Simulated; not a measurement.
# TiOs across functionals

```
Ti Os
1.0
     3.08000    0.00000    0.00000
     0.00000    3.08000    0.00000
     0.00000    0.00000    3.08000
Ti Os
1 1
Direct
  0.50000 0.50000 0.50000
  0.00000 0.00000 0.00000
```

Atoms are numbered in the order listed.

The cell is COD entry 1537945, as deposited and not checked against the literature; nothing was relaxed.

Spin–orbit coupling is left out, though it moves levels of the heavy atoms by tenths of an eV or more.

One fixed cell is solved with several functionals by all-electron LAPW, scalar-relativistically. A positive pressure means that the functional wants a larger cell.

Settings: a Γ-centred 13×13×13 k mesh, Fermi–Dirac smearing of 0.03 eV, basis error target 0.5 meV/atom, no spin polarisation.

(1) Order the settings by the pressure that they give at this fixed cell, lowest first.
A. LDA
B. PBEsol
C. PBE
D. r²SCAN

Results:

(1) A (-10.17 GPa), B (-4.60 GPa), D (0.08 GPa), C (3.52 GPa).

Run times: 4 timed runs behind this (inputs of 2 atoms) took 34 to 47 s of wall time each, on one thread of Intel Xeon Platinum 8488C (Sapphire Rapids), where recorded. Some hosts were shared with other jobs. The program was a development build.
